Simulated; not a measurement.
# NiTe2 (P-3m1): magnetic orders compared, part 2 of 2

Aim: at the geometry relaxed with parallel moments, start NiTe2 (P-3m1) in several magnetic orders and compare their energies.

DFT PBE, scalar-relativistic, plane waves, PAW. Earlier steps stand in the parts before. The runs add the D3(BJ) dispersion term to the functional named.

### Step 8. No spin polarisation

The COD entry's cell or inner coordinates are ideal or old and differ from later refinements, so a difference from it is no clean test against experiment.

Input file input.yaml:

```yaml
crystal:
  lattice:
    - [3.8372493076, 0.0, 0.0]
    - [-1.9186246538, 3.323155381, 0.0]
    - [0.0, 0.0, 5.1357203278]
  atoms:
    - { symbol: Ni, position: [0.0, 0.0, 0.0] }
    - { symbol: Te, position: [0.3333333333, 0.6666666667, 0.2554467329] }
    - { symbol: Te, position: [0.6666666667, 0.3333333333, 0.7445532671] }
basis:
  ecutwfc: 420
  ecutrho_ratio: 4
kpoints:
  mp_grid: { grid: [10, 10, 6] }
hamiltonian:
  xc: pbe
  dispersion: d3bj
scf:
  occupations: { method: gaussian, width: 0.05 }
output:
  forces: true
  stress: true
  eigenvalues: true
```

Run with:

```sh
$ dft run input.yaml --threads 4 --pin off --max-ram 10240MiB --backend cpu --events-out ev --progress --plain --runs-dir out
```

Output, shortened:

```text
Warning: RAYON_NUM_THREADS=4 ignored (pool sized by the plan → 4); use --threads N
[...]
Pseudopotentials: kind: paw
Pseudopotential: Ni, paw, valence charge 18, recommended cutoff 420 eV (normal), Ni.paw
Pseudopotential: Te, paw, valence charge 16, recommended cutoff 420 eV (normal), Te.paw
Functional definition: PBE
[...]
Crystal: 3 atoms, lattice volume = 65.490 Å³
Basis set: ecut = 420 eV, 1277 PW (Γ), exchange–correlation on 54×54×72 points (8 copies of the dense FFT grid, shifted against one another)
Bands: 30, of which v1, the nominal top of the filled ones, is band 25 counted from 1 (24 counted from 0)
Symmetry: 12 space group operations
Space group: P-3m1 (ITA 164), of the structure as read, at distance tolerance 4.0e-5 Å
k-points: 72 of 600
[...]
SCF iter   1: F=—  HF=-19801.767800 eV  |F-HF|=—  |Δ(HF+E_count)|=         —  Δρ=3.83e-3  dr2=6.83e-3  ethr=1.77e-3  ⟨swp⟩=6.3  Hψ=9203  notcnv=0
[...]
SCF iter   7: F=-19801.767695 eV  HF=-19801.767695 eV  |F-HF|=9.48e-9  |Δ(HF+E_count)|=   4.52e-8  Δρ=6.88e-6  dr2=6.57e-8  ethr=2.00e-10  ⟨swp⟩=8.2  Hψ=10109  notcnv=0
[...]
SCF converged after 7 iterations
Free energy (F): -19801.767695 eV
[...]
E sigma→0 (E₀):  -19801.766564 eV
Entropy (-TS):   -0.002262 eV (-0.754 meV/atom)
Fermi energy:    13.068608 eV
[...]
--- Forces (eV/Å), atoms counted from 1 ---
  atom   1  Ni     0.00000000    -0.00000000     0.00000000
  atom   2  Te    -0.00000000     0.00000000    -0.00475162
  atom   3  Te     0.00000000    -0.00000000     0.00475162
[...]
--- Stress (GPa, compression-positive) ---
       -0.000393       0.000000       0.000000
       -0.000000      -0.000393       0.000000
        0.000000       0.000000      -0.008530
  P = ⅓ Tr σ = -0.0031 GPa (-0.031 kbar)
--- Band table (eV; the first three rows and the last of 72) ---
[...]
```

Wall time 1.9 s (4 threads of Arm Neoverse V2, shared host); peak memory 0.43 GiB.

In short: volume 21.830 Å³/atom, pressure 0.00 GPa, a metal on this mesh.

### Step 9. Comparison

Orders of one name are numbered as they were run above.

```tsv
order	above the lowest (meV/atom)	largest moment (μB)	pressure (GPa)	gap on the mesh (eV)	order kept
ferromagnetic	0.0	0.00	0.0	0.00	no
antiferromagnetic, propagation vector (0, 0, 1/2)	0.0	0.00	0.0	0.00	no
antiferromagnetic, propagation vector (0, 1/2, 0)	0.0	0.00	0.0	0.00	no
antiferromagnetic, propagation vector (0, 1/2, 1/2)	0.0	0.00	0.0	0.00	no
no spin polarisation	0.0	0.00	0.0	0.00	yes
```

The first row is the run of the earlier session that started with parallel moments (-6600.5889 eV/atom). A larger cell is measured against the parallel state in that same cell where that was run, so that mesh errors cancel.

The work goes on in this order: no spin polarisation, the lowest.

### Step 10. Seeking zero pressure in the chosen order

input.yaml, as its differences from that of step 8:

```diff
@@ -13,3 +13,3 @@
 kpoints:
-  mp_grid: { grid: [10, 10, 6] }
+  mp_grid: { grid: [10, 10, 8] }
 hamiltonian:
@@ -23 +23,5 @@
   eigenvalues: true
+relax:
+  f_tol: 0.01
+  max_steps: 30
+  cell: { stress_tol: 0.05 }
```

Run with:

```sh
$ dft run input.yaml --threads 4 --pin off --max-ram 10240MiB --backend cpu --events-out ev --progress --plain --runs-dir out
```

Output, shortened:

```text
Warning: RAYON_NUM_THREADS=4 ignored (pool sized by the plan → 4); use --threads N
[...]
[... 4 set-up lines as earlier in the session ...]
[...]
Crystal: 3 atoms, lattice volume = 65.490 Å³
Basis set: ecut = 420 eV, 1277 PW (Γ), exchange–correlation on 54×54×72 points (8 copies of the dense FFT grid, shifted against one another)
Bands: 30, of which v1, the nominal top of the filled ones, is band 25 counted from 1 (24 counted from 0)
[... 2 set-up lines as earlier in the session ...]
k-points: 94 of 800
[...]
SCF iter   1: F=—  HF=-19801.776404 eV  |F-HF|=—  |Δ(HF+E_count)|=         —  Δρ=4.12e-3  dr2=8.15e-3  ethr=1.77e-3  ⟨swp⟩=6.2  Hψ=11959  notcnv=0
[...]
--- Stress (GPa, compression-positive) ---
       -0.001711      -0.000000      -0.000000
       -0.000000      -0.001711      -0.000000
       -0.000000      -0.000000       0.003881
  P = ⅓ Tr σ = 0.0002 GPa (0.002 kbar)
--- Band table (eV; the first three rows and the last of 94) ---
[...]
--- Relaxed structure (4 steps of the walk, 3 accepted, 1 SCFs on fresh bases) ---
  F+E_penalty+E_count = -19801.77641787 eV   max|allowed force component| = 5.524e-4 eV/Å   (the final SCF, on the basis selected at the relaxed cell)
  cell:  # Å, volume = 65.3481 Å³
    - [3.841320178282282, -1.2223021235111254e-33, 1.161187017335569e-33]
    - [-1.920660089141141, 3.326680858462225, -3.9506239404448015e-19]
    - [8.179559574133116e-34, -6.105432142694694e-19, 5.113774078739444]
  atoms:
    - { symbol: Ni, position: [-3.584447527302746e-36, -7.168895054605492e-36, 3.518500824563483e-21] }
    - { symbol: Te, position: [0.33333333333333326, 0.6666666666666665, 0.25605988012265274] }
    - { symbol: Te, position: [0.6666666666666665, 0.33333333333333326, 0.7439401198773471] }
```

Run time: 13 s. Hardware: 4 threads of Arm Neoverse V2, shared host; peak memory 0.48 GiB.

The steps of the relaxation:

```tsv
step	energy from step 1 (meV/atom)	largest force component (eV/Å)	pressure (GPa)	volume (Å³/atom)
1	0.0	0.016	-0.04	21.830
2	0.3	0.079	0.23	21.642
3	-0.1	0.004	0.00	21.784
4	-0.1	0.001	0.00	21.783
5	-0.1	0.001	0.00	21.783
```

Step 1 is the start. Step 2 was tried and not accepted. Step 5 repeats the geometry before it on a plane-wave basis chosen anew for the final cell, which leaves the energy as it was. The run keeps the 12 symmetry operations that it found, so it can't reach a distortion that breaks them.

Result: volume 21.783 Å³/atom, pressure 0.00 GPa, no gap.

### Step 11. Outcome

This closing draws on all 2 parts.

| quantity | value |
| --- | --- |
| orders tried | 5 |
| lowest | no spin polarisation |
| largest moment there | 0.00 μB |
| volume in the chosen order | 21.78 Å³/atom at 0.00 GPa |

Of the orders that kept their pattern, the lowest is: no spin polarisation. Where the order wasn't kept, moments died or turned during the run, so that row belongs to another state than the one started. Only these orders were tried, at zero temperature; the one found in experiment may not be among them. A run loses the moments it was seeded with; other starts can end magnetic. Spin–orbit coupling is left out, though the cell holds Te; it can open a gap where p bands cross.
